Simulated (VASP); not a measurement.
# CdH2O2 (P3m1) in VASP: single point with PBE

Aim: the single point of CdH2O2 with PBE.

Everything below comes from runs of VASP 6.6.1. Logs are shortened: lines on timing, memory, paths and dates and some standing lists are left out, and cuts for length are marked.

## (1) Starting point

It takes space group P3m1 (No. 156, trigonal). The conventional cell has a = 3.840 Å, b = 3.840 Å, c = 4.441 Å, α = 90.00°, β = 90.00°, γ = 120.00°. Cd (site symmetry 3m) has 3 H at 2.22 Å and 6 O at 2.39 to 2.43 Å as nearest neighbours. Around H (site symmetry 3m) lie 1 O at 0.99 Å. Around H (site symmetry 3m) lie 1 O at 0.98 Å. Around O (site symmetry 3m) lie 1 H at 0.99 Å. O (site symmetry 3m) has 1 H at 0.98 Å as nearest neighbours.

The cell comes from a database or a generator and needn't be the stable form of this composition.

## (2) Single point, PBE

The input, INCAR:

```
PREC = Accurate
ENCUT = 520
EDIFF = 1E-7
ISMEAR = 0
SIGMA = 0.1
LREAL = False
LASPH = True
NELM = 80
ALGO = Fast
ISIF = 2
LWAVE = False
LCHARG = False
GGA = PE
NBANDS = 21
```

The input, KPOINTS:

```
regular mesh
0
Gamma
  6 6 4
```

The input, POSCAR:

```
CdH2O2
1.0
    3.8398216553      0.0000000000      0.0000000000
   -1.9199108277      3.3253830995      0.0000000000
    0.0000000000      0.0000000000      4.4413930000
Cd H O
1 2 2
Direct
    0.3333333300      0.6666666700      0.9873000000
    0.0000000000      0.0000000000      0.0080770000
    0.6666666700      0.3333333300      0.4318850000
    0.0000000000      0.0000000000      0.7861940000
    0.6666666700      0.3333333300      0.2118940000
```

Potentials or basis: VASP PAW PBE potentials, release 64 (Cd, H, O).

Launch:

```
> cat potpaw_PBE.64/Cd/POTCAR potpaw_PBE.64/H/POTCAR potpaw_PBE.64/O/POTCAR > POTCAR
> mpirun -np 1 vasp_std > vasp.out
```

OUTCAR:

```text
PREC = Accurate
   ENCUT = 520
   EDIFF = 1E-7
   ISMEAR = 0
   LREAL = False
   LASPH = True
   NELM = 80
   ISIF = 2
   GGA = PE

 ion  position               nearest neighbor table
   1  0.333  0.667  0.987-   2 2.22   2 2.22   2 2.22   4 2.39   4 2.39   4 2.39   5 2.43   5 2.43
                             5 2.43
   2  0.000  0.000  0.008-   4 0.99   1 2.22   1 2.22   1 2.22
   3  0.667  0.333  0.432-   5 0.98
   4  0.000  0.000  0.786-   2 0.99   1 2.39   1 2.39   1 2.39
   5  0.667  0.333  0.212-   3 0.98   1 2.43   1 2.43   1 2.43

  LATTYP: Found a hexagonal cell.
 ALAT       =     3.8398216553
 C/A-ratio  =     1.1566664806

  Lattice vectors:

 A1 = (   3.8398216553,   0.0000000000,   0.0000000000)
 A2 = (  -1.9199108277,   3.3253830995,   0.0000000000)
 A3 = (   0.0000000000,   0.0000000000,   4.4413930000)

Analysis of symmetry for initial positions (statically):
=====================================================================
 Subroutine PRICEL returns:
 Original cell was already a primitive cell.

 Routine SETGRP: Setting up the symmetry group for a
 hexagonal supercell.

 Subroutine GETGRP returns: Found  6 space group operations
 (whereof  6 operations were pure point group operations)
 out of a pool of 24 trial point group operations.

The static configuration has the point symmetry C_3v.

Analysis of symmetry for dynamics (positions and initial velocities):
=====================================================================
 Subroutine PRICEL returns:
 Original cell was already a primitive cell.

 Routine SETGRP: Setting up the symmetry group for a
 hexagonal supercell.

 Subroutine GETGRP returns: Found  6 space group operations
 (whereof  6 operations were pure point group operations)
 out of a pool of 24 trial point group operations.

The dynamic configuration has the point symmetry C_3v.

 Subroutine INISYM returns: Found  6 space group operations
 (whereof  6 operations are pure point group operations),
 and found     1 'primitive' translations

----------------------------------------------------------------------------------------

                                     Primitive cell

  volume of cell :      56.7116

  direct lattice vectors                    reciprocal lattice vectors
     3.839821655  0.000000000  0.000000000     0.260428762  0.150358616  0.000000000
    -1.919910828  3.325383100  0.000000000     0.000000000  0.300717232  0.000000000
     0.000000000  0.000000000  4.441393000     0.000000000  0.000000000  0.225154586

  length of vectors
     3.839821655  3.839821655  4.441393000     0.300717232  0.300717232  0.225154586

  position of ions in fractional coordinates (direct lattice)
     0.333333330  0.666666670  0.987300000
     0.000000000  0.000000000  0.008077000
     0.666666670  0.333333330  0.431885000
     0.000000000  0.000000000  0.786194000
     0.666666670  0.333333330  0.211894000

  ion indices of the primitive-cell ions
   primitive index   ion index
                 1           1
                 2           2
                 3           3
                 4           4
                 5           5

----------------------------------------------------------------------------------------

 KPOINTS: regular mesh

Automatic generation of k-mesh.
 Grid dimensions read from file:
 generate k-points for:    6    6    4

 Generating k-lattice:

  Cartesian coordinates                     Fractional coordinates (reciprocal lattice)
     0.043404794  0.025059769  0.000000000     0.166666667  0.000000000  0.000000000
     0.000000000  0.050119539  0.000000000     0.000000000  0.166666667  0.000000000
     0.000000000  0.000000000  0.056288646     0.000000000  0.000000000  0.250000000

  Length of vectors
     0.050119539  0.050119539  0.056288646

  Shift w.r.t. Gamma in fractional coordinates (k-lattice)
     0.000000000  0.000000000  0.000000000

 Subroutine IBZKPT returns following result:
 ===========================================

 Found     24 irreducible k-points:

 Following reciprocal coordinates:
            Coordinates               Weight
  0.000000  0.000000  0.000000      1.000000
  0.166667  0.000000  0.000000      6.000000
  0.333333 -0.000000  0.000000      6.000000
  0.500000 -0.000000  0.000000      3.000000
  0.166667  0.166667  0.000000      6.000000
  0.333333  0.166667  0.000000     12.000000
[... 16 lines left out ...]
  0.333333  0.166667  0.500000     12.000000
  0.333333  0.333333  0.500000      2.000000
   k-points           NKPTS =     24   k-points in BZ     NKDIM =     24   number of bands    NBANDS=     21
   number of dos      NEDOS =    301   number of ions     NIONS =      5
   total plane-waves  NPLWV =  32400
   dimension x,y,z NGX =    30 NGY =   30 NGZ =   36
   dimension x,y,z NGXF=    60 NGYF=   60 NGZF=   72
   ions per type =               1   2   2
   NGX,Y,Z   is equivalent  to a cutoff of  12.99, 12.99, 13.48 a.u.
   NGXF,Y,Z  is equivalent  to a cutoff of  25.98, 25.98, 26.95 a.u.
 SYSTEM =  unknown system
   PREC   = accura    normal or accurate (medium, high low for compatibility)
   ISTART =      0    job   : 0-new  1-cont  2-samecut
   ICHARG =      2    charge: 1-file 2-atom 10-const
   ISPIN  =      1    spin polarized calculation?
   LNONCOLLINEAR =      F non collinear calculations
   LSORBIT =      F    spin-orbit coupling
   LASPH  =      T    aspherical Exc in radial PAW
   ENCUT  =  520.0 eV  38.22 Ry    6.18 a.u.   7.14  7.14  8.26*2*pi/ulx,y,z
   NELM   =     80;   NELMIN=  2; NELMDL= -5     # of ELM steps
   EDIFF  = 0.1E-06   stopping-criterion for ELM
   LREAL  =      F    real-space projection
   EDIFFG = 0.1E-05   stopping-criterion for IOM
   NSW    =      0    number of steps for IOM
   IBRION =     -1    ionic relax: 0-MD 1-quasi-New 2-CG
   NFREE  =      0    steps in history (QN), initial steepest desc. (CG)
   ISIF   =      2    stress and relaxation
   ISYM   =      2    0-nonsym 1-usesym 2-fastsym
   POTIM  = 0.5000    time-step for ionic-motion
   TEBEG  =    0.0;   TEEND  =   0.0 temperature during run
   PSTRESS=    0.0 pullay stress
   NELECT =      26.0000    total number of electrons
   NUPDOWN=      -1.0000    fix difference up-down
   EMIN   =  10.00;   EMAX   =-10.00  energy-range for DOS
   EFERMI =   0.00;   METHOD = LEGACY
   ISMEAR =     0;   SIGMA  =   0.10  broadening in eV -4-tet -1-fermi 0-gaus
   EFERMI_NEDOS =   21; number of points for ismear=-14 and -15
   IALGO  =     68    algorithm
   IMIX   =      4    mixing-type and parameters
     AMIX     =   0.40;   BMIX     =  1.00
     AMIX_MAG =   1.60;   BMIX_MAG =  1.00
  volume/ion in A,a.u.               =      11.34        76.54
  Fermi-wavevector in a.u.,A,eV,Ry     =   1.262337  2.385471 21.680810  1.593495
  Thomas-Fermi vector in A             =   2.395750
   LORBIT       =      0    0 simple, 1 ext, 2 COOP (PROOUT), +10 PAW based schemes
   GGA     = PE    functional components
   LHFCALC =     F    Hartree Fock is set to
   AEXX    =    0.0000 exact exchange contribution
   IVDW    =     0    specifies the selected vdW correction
   LEPSILON=     F    determine dielectric tensor
   LRPA    =     F    only Hartree local field effects (RPA)
 non-spin polarized calculation
 RMM-DIIS sequential band-by-band and
 Gauss-broadening in eV      SIGMA  =   0.10
  energy-cutoff  :      520.00
  volume of cell :       56.71
 maximum number of plane-waves:      1554
 NGX is ok and might be reduce to    30
   NGX = 15   NGY = 15   NGZ = 17

 number of electron      26.0000010 magnetization

 Free energy of the ion-electron system (eV)
  ---------------------------------------------------
  ext. energy  EPLUGINS =         0.00000000
  ---------------------------------------------------
  free energy    TOTEN  =       -21.71691339 eV

  energy without entropy =      -21.71691339  energy(sigma->0) =      -21.71691339

 E-fermi :  -0.3916     XC(G=0):  -9.2035

 val. band max:       -0.8603021754   @ k =   0.5000  -0.0000   0.0000
 cond. band min:       0.3717045211   @ k =   0.0000   0.0000   0.0000
 fundamental gap:      1.2320066964
 Fermi energy:        -0.3915854903

 k-point     1 :       0.0000    0.0000    0.0000
  band No.  band energies     occupation
      1     -19.1709      2.00000
      2     -18.1378      2.00000
      3      -7.8296      2.00000
      4      -7.6350      2.00000
      5      -7.6350      2.00000
      6      -7.0595      2.00000
[... 13 lines left out ...]
     20      13.2560      0.00000
     21      15.3225      0.00000

 k-point     2 :       0.1667    0.0000    0.0000
  band No.  band energies     occupation
      1     -19.0961      2.00000
      2     -18.1865      2.00000
      3      -7.7811      2.00000
      4      -7.5404      2.00000
      5      -7.4915      2.00000
      6      -7.0930      2.00000
[... 13 lines left out ...]
     20      13.0814      0.00000
     21      15.3426      0.00000

 k-point     3 :       0.3333   -0.0000    0.0000
  band No.  band energies     occupation
      1     -18.9292      2.00000
      2     -18.2962      2.00000
      3      -7.6264      2.00000
      4      -7.3686      2.00000
      5      -7.3575      2.00000
      6      -7.0528      2.00000
[... 13 lines left out ...]
     20      12.9313      0.00000
     21      14.1830      0.00000

 k-point     4 :       0.5000   -0.0000    0.0000
  band No.  band energies     occupation
      1     -18.8285      2.00000
      2     -18.3657      2.00000
      3      -7.6063      2.00000
      4      -7.3185      2.00000
      5      -7.2012      2.00000
      6      -7.0450      2.00000
[... 13 lines left out ...]
     20      12.5254      0.00000
     21      13.7999      0.00000

 k-point     5 :       0.1667    0.1667    0.0000
  band No.  band energies     occupation
      1     -18.9755      2.00000
      2     -18.2642      2.00000
      3      -7.6460      2.00000
      4      -7.4300      2.00000
      5      -7.3757      2.00000
      6      -7.0805      2.00000
[... 13 lines left out ...]
     20      13.0456      0.00000
     21      13.9895      0.00000

 k-point     6 :       0.3333    0.1667    0.0000
  band No.  band energies     occupation
      1     -18.8388      2.00000
      2     -18.3538      2.00000
      3      -7.5325      2.00000
      4      -7.3667      2.00000
      5      -7.2432      2.00000
      6      -7.0592      2.00000
[... 13 lines left out ...]
     20      12.4755      0.00000
     21      13.3767      0.00000

 k-point     7 :       0.3333    0.3333    0.0000
  band No.  band energies     occupation
      1     -18.7968      2.00000
      2     -18.3777      2.00000
      3      -7.4596      2.00000
      4      -7.3537      2.00000
      5      -7.1711      2.00000
      6      -7.1508      2.00000
[... 13 lines left out ...]
     20      11.9744      0.00000
     21      13.0260      0.00000
[... 291 lines left out ...]
      1     -18.8584      2.00000
      2     -18.3501      2.00000
      3      -7.7189      2.00000
      4      -7.3868      2.00000
      5      -7.3796      2.00000
      6      -7.0599      2.00000
[... 13 lines left out ...]
     20      12.6141      0.00000
     21      13.4138      0.00000

 k-point    21 :       0.5000   -0.0000    0.5000
  band No.  band energies     occupation
      1     -18.8001      2.00000
      2     -18.3696      2.00000
      3      -7.7909      2.00000
      4      -7.3503      2.00000
      5      -7.1417      2.00000
      6      -7.0342      2.00000
[... 13 lines left out ...]
     20      12.2030      0.00000
     21      13.4027      0.00000

 k-point    22 :       0.1667    0.1667    0.5000
  band No.  band energies     occupation
      1     -18.8888      2.00000
      2     -18.3390      2.00000
      3      -7.6444      2.00000
      4      -7.4969      2.00000
      5      -7.3927      2.00000
      6      -7.0870      2.00000
[... 13 lines left out ...]
     20      12.2313      0.00000
     21      14.3446      0.00000

 k-point    23 :       0.3333    0.1667    0.5000
  band No.  band energies     occupation
      1     -18.8059      2.00000
      2     -18.3636      2.00000
      3      -7.6789      2.00000
      4      -7.3610      2.00000
      5      -7.2838      2.00000
      6      -7.0356      2.00000
[... 13 lines left out ...]
     20      12.7105      0.00000
     21      14.4190      0.00000

 k-point    24 :       0.3333    0.3333    0.5000
  band No.  band energies     occupation
      1     -18.7849      2.00000
      2     -18.3645      2.00000
      3      -7.5914      2.00000
      4      -7.3762      2.00000
      5      -7.1998      2.00000
      6      -7.1094      2.00000
[... 13 lines left out ...]
     20      13.8255      0.00000
     21      14.6468      0.00000

------------------------ aborting loop because EDIFF is reached ----------------------------------------

  FORCE on cell =-STRESS in cart. coord.  units (eV):
  Direction    XX          YY          ZZ          XY          YZ          ZX
  --------------------------------------------------------------------------------------
  -------------------------------------------------------------------------------------
  Total       -0.3325411     -0.3325411     -0.0761776      0.0000000      0.0000000      0.0000000
  in kB       -9.3947226     -9.3947226     -2.1521170      0.0000000      0.0000000      0.0000000
  external PRESSURE =      -6.9805207 kB  Pullay stress =       0.0000000 kB

 VOLUME and BASIS-vectors are now :
 -----------------------------------------------------------------------------
  energy-cutoff  :      520.00
  volume of cell :       56.71
      direct lattice vectors                 reciprocal lattice vectors
     3.839821655  0.000000000  0.000000000     0.260428762  0.150358616  0.000000000
    -1.919910828  3.325383100  0.000000000     0.000000000  0.300717232  0.000000000
     0.000000000  0.000000000  4.441393000     0.000000000  0.000000000  0.225154586

 POSITION                                       TOTAL-FORCE (eV/Angst)
 -----------------------------------------------------------------------------------
     -0.00000      2.21692      4.38499        -0.000000      0.000000     -0.053470
      0.00000      0.00000      0.03587         0.000000      0.000000      0.027394
      1.91991      1.10846      1.91817         0.000000     -0.000000     -0.031482
      0.00000      0.00000      3.49180         0.000000     -0.000000      0.196617
      1.91991      1.10846      0.94110        -0.000000      0.000000     -0.139059
 -----------------------------------------------------------------------------------
    total drift:                               -0.000021      0.000012      0.000344

  FREE ENERGIE OF THE ION-ELECTRON SYSTEM (eV)
  ---------------------------------------------------
  free  energy   TOTEN  =       -21.7169133895 eV

  energy  without entropy=      -21.7169133895  energy(sigma->0) =      -21.71691339
```

It took 20 s on 1 thread of Intel Xeon 6975P-C (Granite Rapids), shared host; peak memory 0.18 GiB.

Results:

```
Free energy            : -21.7169 eV
Pressure               : -0.7 GPa
Largest force          : 0.197 eV/Å
Band gap on the k mesh : 1.23 eV, indirect (least direct gap 1.76 eV)
```

Forces in eV/Å, atoms in the order of the input:
```
Cd   0.000  0.000 -0.053
H    0.000  0.000  0.027
H    0.000  0.000 -0.031
O    0.000  0.000  0.197
O    0.000  0.000 -0.139
```

Levels at points of the mesh, in eV from the valence-band top:
```tsv
k point	band 11	band 12	band 13	band 14	band 15	band 16
(0.00, 0.00, 0.00)	-0.92	-0.53	-0.53	1.23	6.22	10.07
(0.50, 0.00, 0.00)	-2.25	-1.66	0.00	5.22	6.16	8.36
(0.00, 0.00, 0.50)	-1.04	-0.38	-0.38	3.06	4.82	10.24
(0.50, 0.00, 0.50)	-1.99	-1.55	-0.28	5.41	6.28	8.20
```

A k mesh can miss the band edges.
